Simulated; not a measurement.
How much do the gradients of Li₃SbS₃ depend on the method?

Cell: a Materials Project structure (computed, not necessarily an observed phase).

```xyz
14
Lattice="3.5685 2.0603 6.4975 -3.5685 2.0603 6.4975 0.0000 -4.1205 6.4975" Properties=species:S:1:pos:R:3 pbc="T T T"
Li   -2.1230   -0.0960   12.0526
Li   -1.1446    1.7906    7.4398
Li    0.9784    1.8866   12.0526
Li   -0.9784   -1.8866    7.4398
Li    1.1446   -1.7906   12.0526
Li    2.1230    0.0960    7.4398
Sb    0.0000    0.0000   15.9537
Sb    0.0000    0.0000    3.5386
S    -1.4187    2.2015   11.4456
S    -2.6158   -0.1279    8.0467
S    -1.1972   -2.3293   11.4456
S     1.1972    2.3293    8.0467
S     2.6158    0.1279   11.4456
S     1.4187   -2.2015    8.0467
```

Atoms are numbered from 1 in the order listed; like atoms form one site, named after its first atom.

First run. The numbers come from a DFT calculation (PBE, plane waves and PAW, scalar-relativistic, 420 eV cutoff, Γ-centred 5×5×5 k-points, Fermi–Dirac smearing 0.02 eV).

```csv
site,atom,V_zz (10²¹ V/m²),η
Li,1,0.036,0.98
Sb,7,-8.61,0.00
S,9,8.82,0.44
```

Second run. The same atoms and settings, except that spin–orbit coupling is included (fully relativistic PAW files).

Problem. What does the second run give?

Solution. 

```json
{"site": "Li", "atom": "1", "V_zz": "0.037", "η": "0.98", "change of V_zz": "0.00"}
{"site": "Sb", "atom": "7", "V_zz": "-8.73", "η": "0.00", "change of V_zz": "-0.12"}
{"site": "S", "atom": "9", "V_zz": "8.90", "η": "0.43", "change of V_zz": "+0.08"}
```

The largest change of V_zz is on Sb, from -8.61 to -8.73. In per cent, |V_zz| changes by +1 on Sb, +1 on S (all sites that start above 0.5).

With these PAW files V_zz is typically within 2 to 3 % of all-electron values, but misses above 10 % occur on Sb.

Time and hardware: of two timed runs behind this (inputs of 14 atoms), the shorter took 24 s of wall time and the longer 3 min, on one thread of Intel Xeon 6975P-C (Granite Rapids). Launch command: `dft run input.yaml --threads 1 --pin off --max-ram 2560MiB --backend cpu --events-out ev --progress --plain --runs-dir out`. The hosts were shared, and the program was a development build.
